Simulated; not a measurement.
# MgSe (F-43m): a series of runs

The runs below take MgSe through single point, with PBE, HSE06, PBE0.

Program: an electronic-structure code. These are calculated values, not measurements. Logs are shortened: lines on timing, memory, paths and dates and some standing lists are left out, and cuts for length are marked.

## Step 1: The structure

Symmetry: F-43m, No. 216, cubic system. Conventional cell: a = 5.938 Å, b = 5.938 Å, c = 5.938 Å, α = 90.00°, β = 90.00°, γ = 90.00°. Se (site symmetry -43m) is surrounded by 4 Mg at 2.57 Å. Mg (site symmetry -43m) has 4 Se at 2.57 Å as nearest neighbours.

The cell comes from a database or a generator and needn't be the stable form of this composition.

## Step 2: Single point, PBE

input.yaml

```yaml
crystal:
  lattice:
    - [0.0, 2.9689276942, 2.9689276942]
    - [2.9689276942, 0.0, 2.9689276942]
    - [2.9689276942, 2.9689276942, 0.0]
  atoms:
    - { symbol: Se, position: [0.75, 0.75, 0.75] }
    - { symbol: Mg, position: [0.0, 0.0, 0.0] }
kpoints:
  mp_grid: { grid: [4, 4, 4] }
scf:
  occupations: { method: fermi_dirac, width: 0.05 }
hamiltonian:
  xc: pbe
  pseudopotentials: { kind: all_electron, datasets: crystal }
output:
  forces: true
  stress: true
  eigenvalues: true
  elf: true
  volumetric_format: npy
```

Potentials or basis: all-electron PAW datasets made for the crystal.

On the command line:

```sh
$ dft run input.yaml --threads 1 --pin off --max-ram 3072MiB --backend cpu --events-out ev --progress --plain --runs-dir out
```

Log:

```text
Warning: RAYON_NUM_THREADS=1 ignored (pool sized by the plan → 1); use --threads N
hamiltonian.pseudopotentials.datasets: crystal makes datasets for this crystal and solves the spheres of its atoms anew in each pass: cutoff 160.0 eV, the density's 800.0 eV; for an error of 0.50 meV an atom under PBE, 1.0 meV for the cell; an energy difference from a run of another recipe may be off by several times the error for the cell, under r2SCAN by more, where some 0.1 meV an atom stays at smaller errors; Mg in spheres of 1.191 Å, 2 of its electrons in bands, 8 on its site; Se in spheres of 1.371 Å, 6 of its electrons in bands, 10 on its site; only band paths and densities of states list, in semicore columns, the levels of the semicore shells that are solved separately: 2s of Mg, 2p of Mg, 3d of Se
Engine: dft, x86_64-unknown-linux-gnu
Pseudopotentials: kind: all_electron
Pseudopotential: Se, paw, valence charge 16, recommended cutoff 160 eV (normal), crystal/all_electron/pbe/scalar/gaussian/Se, Koelling and Harmon's equation, gaussian nucleus
Pseudopotential: Mg, paw, valence charge 10, recommended cutoff 160 eV (normal), crystal/all_electron/pbe/scalar/gaussian/Mg, Koelling and Harmon's equation, gaussian nucleus
Functional definition: PBE
  parameter kappa = 0.804
  parameter beta = 0.06672455060314922
  exchange = pbe_x(kappa = kappa, mu = beta*pi^2/3)
  correlation = pbe_c(beta = beta)
Crystal: 2 atoms, lattice volume = 52.339 Å³
Basis set: ecut = 160 eV, 259 PW (Γ), exchange–correlation on 40×40×40 points (8 copies of the dense FFT grid, shifted against one another)
Bands: 8, of which v1, the nominal top of the filled ones, is band 4 counted from 1 (3 counted from 0)
Symmetry: 24 space group operations
Space group: F-43m (ITA 216), of the structure as read, at distance tolerance 3.7e-5 Å
k-points: 8 of 64 (time reversal used)
Non-local potential: Se, projectors of the file, l = 0: 2, l = 1: 1
Non-local potential: Mg, projectors of the file, l = 0: 1, l = 1: 1
PAW form: soft (Blöchl's): semilocal exchange-correlation on the pseudo side does not see the compensation charge
PAW one-centre angular grid: Se, 110 points (default); XC on its mesh's 1901 points in the sphere
PAW one-centre angular grid: Mg, 110 points (default); XC on its mesh's 1967 points in the sphere
Initial density: superposition of atomic densities (neutral atoms: chi_scale 0, normalization atom)
Initial wavefunctions: pseudopotential atomic-orbital guess
Functional: x = pbe(κ = 0.804, μ = 0.2195149727645171), c = pbe(β = 0.06672455060314922)
iter 1 solved again at ethr=1.55e-2 eV; its pass at ethr=1.00e-1 eV (dr2=1.24e0 eV) is discarded
SCF iter   1: F=—  HF=-71579.835841 eV  |F-HF|=—  |Δ(HF+E_count)|=         —  Δρ=3.38e-2  dr2=1.23e0  ethr=1.55e-2  ⟨swp⟩=2.1  Hψ=396  notcnv=0
preconditioner: auto → none  [insulator: Δε(μ)=3.141 eV  Ē_g=11.152 eV  σ=0.050 eV  W_gap=1.00  n_scr=8 (ndim 8)  ℏωp=14.5 eV  f_vac=0.000  D(μ)=0.00/eV (n_scr^D=0)  ε∞_Penn≈2.7]
iter 2 solved again at ethr=7.56e-4 eV; its pass at ethr=1.54e-2 eV (dr2=6.05e-2 eV) is discarded
SCF iter   2: F=—  HF=-71579.514792 eV  |F-HF|=—  |Δ(HF+E_count)|=   3.21e-1  Δρ=1.26e-2  dr2=6.23e-2  ethr=7.56e-4  ⟨swp⟩=2.6  Hψ=316  notcnv=0
SCF iter   3: F=—  HF=-71579.527226 eV  |F-HF|=—  |Δ(HF+E_count)|=   1.24e-2  Δρ=4.99e-3  dr2=1.10e-2  ethr=7.56e-4  ⟨swp⟩=2.0  Hψ=128  notcnv=0
SCF iter   4: F=—  HF=-71579.531908 eV  |F-HF|=—  |Δ(HF+E_count)|=   4.68e-3  Δρ=3.18e-4  dr2=7.04e-5  ethr=1.37e-4  ⟨swp⟩=2.0  Hψ=127  notcnv=0
SCF iter   5: F=—  HF=-71579.532671 eV  |F-HF|=—  |Δ(HF+E_count)|=   7.63e-4  Δρ=1.20e-4  dr2=3.69e-6  ethr=8.80e-7  ⟨swp⟩=3.0  Hψ=160  notcnv=0
SCF iter   6: F=—  HF=-71579.532681 eV  |F-HF|=—  |Δ(HF+E_count)|=   1.00e-5  Δρ=2.80e-5  dr2=1.83e-7  ethr=4.61e-8  ⟨swp⟩=2.9  Hψ=109  notcnv=0
SCF iter   7: F=-71579.532682 eV  HF=-71579.532682 eV  |F-HF|=4.98e-9  |Δ(HF+E_count)|=   9.55e-7  Δρ=4.08e-6  dr2=9.99e-9  ethr=2.29e-9  ⟨swp⟩=3.0  Hψ=128  notcnv=0
SCF 1 converged in 7 iterations: F = -71579.532675 eV  dr2 = 9.99e-9
  Residual-converged pass: ⟨swp⟩=2.9  Hψ=109  notcnv=0  max |occ|·‖R‖ = 4.5e-6 eV (tolerance 5.3e-6 eV)  dr2=1.03e-8  dr2_onsite=5.67e-9  max |Δocc| = 2.4e-17
SCF converged after 7 iterations
Free energy (F): -71579.532675 eV
Harris-Foulkes:  -71579.532675 eV  (|F-HF|=4.98e-9)
Internal energy: -71579.532675 eV  (E = F + TS)
E sigma→0 (E₀):  -71579.532675 eV
Past the cutoff: the bands carry plane waves up to 1.75 times it, of which those up to 1.5 times it add -0.000176 eV an atom, each by itself; the spheres take 0.000174 eV an atom off the energy for waves past 1.75 times it
By the cutoff:   a pressure is off by up to 0.006 GPa (1.2 times the spheres' own share and the shells' term, over an atom's volume, and 0.004 GPa: a bound that held against runs at twice the plane waves)
Past the cutoffs: a stress includes 0.0034 GPa for waves and charges beyond them, in addition to the slope of what the spheres take
In the spheres:  the bands' charges fall short by 1.2e-6 e at most (sound up to 1e-3), those of shells solved beside the bands by 2.5e-7 e (sound up to 5e-4)
Fermi energy:    5.741459 eV
--- Per-component energies (eV) ---
  E_band       = 4.332724
  E_kinetic    = 96.883453
  E_local      = -2728.850122  (includes V_loc(G=0)·N_el)
  E_nonlocal   = 7.439949
  E_hartree    = 1342.431243
  E_xc         = -86.166910
  E_vxc        = -106.972429  (∫ρ·V_xc dr)
  E_paw        = -76051.546461  (= ΣΔE_a)
  E_vpaw       = -8079.563714  (= ΣTr[D̂ρ^β])
  E_ewald      = -2290.261928
  E_smearing   = -0.000000  (= −TS)
  E_closure    = 8130.538102  (closes the sum)
  Σ components = -71579.532675   (vs F -71579.532675, Δ=0.00e0)
  The terms above E_closure are by the made datasets' own strengths, without shells solved beside the bands.
--- Forces (eV/Å), atoms counted from 1 ---
  atom   1  Se     0.00000000    -0.00000000    -0.00000000
  atom   2  Mg    -0.00000000     0.00000000    -0.00000000
  max |Σ_I F_I| component: 1.25e-16 eV/Å
--- Stress (GPa, compression-positive) ---
        1.485558       0.000000      -0.000000
       -0.000000       1.485558       0.000000
       -0.000000       0.000000       1.485558
  P = ⅓ Tr σ = 1.4856 GPa (14.856 kbar)
  It holds what live shells' own plane waves past their cutoff add
--- Band table (eV; the first three rows and the last of 8) ---
  k-point 0: bands = ["-7.2333", "4.3830", "4.3830", "4.3830", "7.0397", "11.5125"]
  k-point 1: bands = ["-6.9698", "2.4057", "4.1874", "4.1874", "8.5766", "11.5665"]
  k-point 2: bands = ["-6.6679", "1.1665", "4.0168", "4.0168", "8.6209", "11.3239"]
  k-point 7: bands = ["-6.4771", "1.8974", "2.4999", "2.9835", "9.5882", "11.5413"]
```

It took 4.6 s on 1 thread of Intel Xeon at 2.70GHz, shared host; peak memory 0.4 GiB.

Results:

```yaml
Free_energy: -71579.5327 eV
Pressure: 1.5 GPa
Band_gap_on_the_k_mesh: 2.66 eV, direct
```

Levels at points of the mesh, in eV from the valence-band top:
```
             k point  band 2  band 3  band 4  band 5  band 6
  (0.00, 0.00, 0.00)    0.00    0.00    0.00    2.66    7.13
 (0.00, 0.00, -0.50)   -3.22   -0.37   -0.37    4.24    6.94
(0.00, -0.50, -0.50)   -2.95   -1.11   -1.11    3.43    4.90
```

Caveat: the k mesh is coarse (spacing up to 0.46 Å⁻¹), so the values aren't converged.

## Step 3: Single point, HSE06

input.yaml, as its differences from that of step 2:

```diff
@@ -13,3 +13,3 @@
 hamiltonian:
-  xc: pbe
+  xc: hse06
   pseudopotentials: { kind: all_electron, datasets: crystal }
@@ -18,4 +18 @@
   stress: true
-  eigenvalues: true
-  elf: true
-  volumetric_format: npy
```

Potentials or basis: all-electron PAW datasets made for the crystal.

On the command line:

```sh
$ dft run input.yaml --threads 1 --pin off --max-ram 3072MiB --backend cpu --events-out ev --progress --plain --runs-dir out
```

Log:

```text
Warning: RAYON_NUM_THREADS=1 ignored (pool sized by the plan → 1); use --threads N
hamiltonian.pseudopotentials.datasets: crystal makes datasets for this crystal and solves the spheres of its atoms anew in each pass: cutoff 250.0 eV, the density's 1000.0 eV;, for an error of 0.50 meV an atom under PBE, 1.0 meV for the cell; an energy difference from a run of another recipe may be off by several times the error for the cell, under r2SCAN by more, where some 0.1 meV an atom stays at smaller errors; Mg in spheres of 1.191 Å, 10 of its electrons in bands; Se in spheres of 1.376 Å, 6 of its electrons in bands
[... 2 set-up lines as earlier in the session ...]
Pseudopotential: Se, paw, valence charge 6, recommended cutoff 250 eV (normal), crystal/all_electron/pbe/scalar/gaussian/Se, Koelling and Harmon's equation, gaussian nucleus
Pseudopotential: Mg, paw, valence charge 10, recommended cutoff 250 eV (normal), crystal/all_electron/pbe/scalar/gaussian/Mg, Koelling and Harmon's equation, gaussian nucleus
Functional definition: HSE06
  parameter a = 0.25
  parameter omega = 0.11/bohr
  exchange = pbe_x - a*pbe_x_sr(omega) + a*exact_x_sr(omega)
  correlation = pbe_c
Crystal: 2 atoms, lattice volume = 52.339 Å³
Basis set: ecut = 250 eV, 459 PW (Γ), exchange–correlation on 48×48×48 points (8 copies of the dense FFT grid, shifted against one another)
Bands: 12, of which v1, the nominal top of the filled ones, is band 8 counted from 1 (7 counted from 0)
[... 2 set-up lines as earlier in the session ...]
k-points: 8 of 64 (time reversal used)
Non-local potential: Se, projectors of the file, l = 0: 1, l = 1: 1
Non-local potential: Mg, projectors of the file, l = 0: 3, l = 1: 3
[... 1 set-up line as earlier in the session ...]
PAW one-centre angular grid: Se, 110 points (default); XC on its mesh's 1903 points in the sphere
[... 1 set-up line as earlier in the session ...]
[... 28 lines left out ...]
Past the cutoff: the bands carry plane waves up to 1.75 times it, of which those up to 1.5 times it add -0.000227 eV an atom, each by itself; the spheres take 0.000342 eV an atom off the energy for waves past 1.75 times it
Past the cutoffs: a stress includes 0.0025 GPa for waves and charges beyond them, in addition to the slope of what the spheres take
In the spheres:  the bands' charges fall short by 8.4e-6 e at most (sound up to 1e-3)
Fermi energy:    5.571070 eV
--- Per-component energies (eV) ---
  E_band       = -397.914723
  E_kinetic    = 119.132965
  E_local      = -1081.327609  (includes V_loc(G=0)·N_el)
  E_nonlocal   = -658.322192
  E_hartree    = 525.861982
  E_xc         = -70.291325
  E_vxc        = -86.904088  (∫ρ·V_xc dr)
  E_exx        = -61.619573  (= α·E_x^exact, valence–valence)
  E_paw        = -72239.372583  (= ΣΔE_a)
  E_vpaw       = -2377.084218  (= ΣTr[D̂ρ^β])
  E_ewald      = -872.746420
  E_smearing   = -0.000000  (= −TS)
  E_closure    = 2758.106159  (closes the sum)
  Σ components = -71580.578595   (vs F -71580.578595, Δ=0.00e0)
  The terms above E_closure are by the made datasets' own strengths, without shells solved beside the bands.
--- Forces (eV/Å), atoms counted from 1 ---
  atom   1  Se     0.00000000    -0.00000000     0.00000000
  atom   2  Mg    -0.00000000     0.00000000     0.00000000
  max |Σ_I F_I| component: 6.94e-17 eV/Å
--- Stress (GPa, compression-positive) ---
        0.487268      -0.000000      -0.000000
       -0.000000       0.487268       0.000000
       -0.000000       0.000000       0.487268
  P = ⅓ Tr σ = 0.4873 GPa (4.873 kbar)
--- Band table (eV; the first three rows and the last of 8) ---
  k-point 0: bands = ["-75.6145", "-40.5139", "-40.5139", "-40.5139", "-8.9565", "3.7181", "3.7181", "3.7181", "7.3653", "11.9583"]
  k-point 1: bands = ["-75.6145", "-40.5149", "-40.5142", "-40.5142", "-8.6581", "1.6261", "3.5062", "3.5062", "8.9362", "12.0192"]
  k-point 2: bands = ["-75.6145", "-40.5159", "-40.5144", "-40.5144", "-8.3135", "0.2358", "3.3185", "3.3185", "8.9772", "11.7262"]
  k-point 7: bands = ["-75.6145", "-40.5155", "-40.5152", "-40.5149", "-8.0962", "1.0441", "1.6815", "2.2241", "9.8571", "12.0872"]
```

Run time: 38 s. Hardware: 1 thread of Intel Xeon at 2.70GHz, shared host; peak memory 0.57 GiB.

Results:

* Free energy: -71580.5786 eV
* Pressure: 0.5 GPa
* Band gap on the k mesh: 3.65 eV, direct

Caveat: the k mesh is coarse (spacing up to 0.46 Å⁻¹), so the values aren't converged, least of all with exact exchange.

## Step 4: Single point, PBE0

input.yaml, as its differences from that of step 3:

```diff
@@ -13,3 +13,3 @@
 hamiltonian:
-  xc: hse06
+  xc: pbe0
   pseudopotentials: { kind: all_electron, datasets: crystal }
```

On the command line:

```sh
$ dft run input.yaml --threads 1 --pin off --max-ram 3072MiB --backend cpu --events-out ev --progress --plain --runs-dir out
```

Run time: 23 s. Hardware: 1 thread of Intel Xeon at 2.70GHz, shared host; peak memory 0.57 GiB.

The run converged. Its results:

* Free energy: -71580.6768 eV
* Pressure: 0.4 GPa
* Band gap on the k mesh: 4.32 eV, direct

Levels at points of the mesh, in eV from the valence-band top:
```
             k point  band 5  band 6  band 7  band 8  band 9  band 10
  (0.00, 0.00, 0.00)  -12.73    0.00    0.00    0.00    4.32     8.98
 (0.00, 0.00, -0.50)  -12.09   -3.54   -0.41   -0.41    5.97     8.74
(0.00, -0.50, -0.50)  -11.88   -3.24   -1.23   -1.23    4.99     6.61
```

Caveat: the k mesh is coarse (spacing up to 0.46 Å⁻¹), so the values aren't converged, least of all with exact exchange.

## Step 5: Overview

| level | cutoff (eV) | gap on the mesh (eV) | pressure (GPa) |
| --- | --- | --- | --- |
| PBE | 160 | 2.66 | 1.5 |
| HSE06 | 250 | 3.65 | 0.5 |
| PBE0 | 250 | 4.32 | 0.4 |

Alike in all rows: task single point; potentials or basis all-electron PAW datasets made for the crystal; no spin polarisation; cell as given; k mesh 4 × 4 × 4; smearing fermi-dirac 0.05 eV; the mesh is coarse, so values aren't converged.

Caveats: all runs use coarse meshes.

Compare energies only between runs with the same functional and basis.
